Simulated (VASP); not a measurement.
A run of VASP 6.6.1 is set up as follows.

POSCAR

```
BaO
1.0
    3.8186334614      0.0000000000      0.0000000000
   -1.9093167307      3.3070335853      0.0000000000
    0.0000000000      0.0000000000      6.6541991900
Ba O
2 2
Direct
    0.6666666667      0.3333333333      0.7500000000
    0.3333333333      0.6666666667      0.2500000000
    0.0000000000      0.0000000000      0.0000000000
    0.0000000000      0.0000000000      0.5000000000
```

Contents of INCAR.step1:

```
ALGO     = Normal         # electronic algorithm
EDIFF    = 1E-5           # SCF threshold, eV
ENCUT    = 520            # plane-wave cutoff, eV
GGA      = PE             # functional
ISIF     = 2              # what is computed and relaxed
ISMEAR   = -1             # smearing method
LASPH    = T              # aspherical terms in the spheres
LCHARG   = F              # write CHGCAR
LREAL    = F              # projectors in reciprocal space
LWAVE    = T              # write WAVECAR
NELM     = 100            # most SCF steps
PREC     = Accurate       # precision mode
SIGMA    = 0.05           # smearing width, eV
```

INCAR.step2

```
AEXX     = 0.25           # exact-exchange fraction
ALGO     = Normal         # electronic algorithm
EDIFF    = 1E-6           # SCF threshold, eV
ENCUT    = 520            # plane-wave cutoff, eV
GGA      = PE             # functional
HFSCREEN = 0.15           # screening, 1/A
ISIF     = 2              # what is computed and relaxed
ISMEAR   = -1             # smearing method
ISTART   = 1            
LASPH    = T              # aspherical terms in the spheres
LCHARG   = F              # write CHGCAR
LHFCALC  = T              # exact exchange
LREAL    = F              # projectors in reciprocal space
LWAVE    = F              # write WAVECAR
NELM     = 100            # most SCF steps
PREC     = Accurate       # precision mode
PRECFOCK = Fast         
SIGMA    = 0.05           # smearing width, eV
```

KPOINTS

```
k-points
0
Gamma
  4 4 2
```

Potentials or basis: VASP PAW PBE potentials, release 64 (Ba_sv, O).

Run with:

```sh
$ cat potpaw_PBE.64/Ba_sv/POTCAR potpaw_PBE.64/O/POTCAR > POTCAR
$ cp INCAR.step1 INCAR
$ mpirun -np 1 vasp_std > vasp.out
$ cp INCAR.step2 INCAR
$ mpirun -np 1 vasp_std > vasp.out
```

Task: What does it give for the pressure?

Result: -0.4 GPa.

Task: What does it give for the band gap on the k mesh?

Result: 3.84 eV, indirect (least direct gap 3.92 eV).

Stress tensor (GPa, compression positive):
```
-0.39  0.00  0.00
 0.00 -0.39  0.00
 0.00  0.00 -0.53
```

Caveat: the k mesh is coarse (spacing up to 0.47 Å⁻¹), so the values aren't converged, least of all with exact exchange; the PAW data sets were made with another functional, which shifts forces and pressure a little; spin-orbit coupling is left out, which moves the levels of the heavy elements. A k mesh can miss the band edges.

Run time: the HSE(alpha single point behind this (4 atoms in its input) took 4.3 min on one MPI rank of Intel Xeon Platinum 8559C (Emerald Rapids). The host was shared with other jobs.
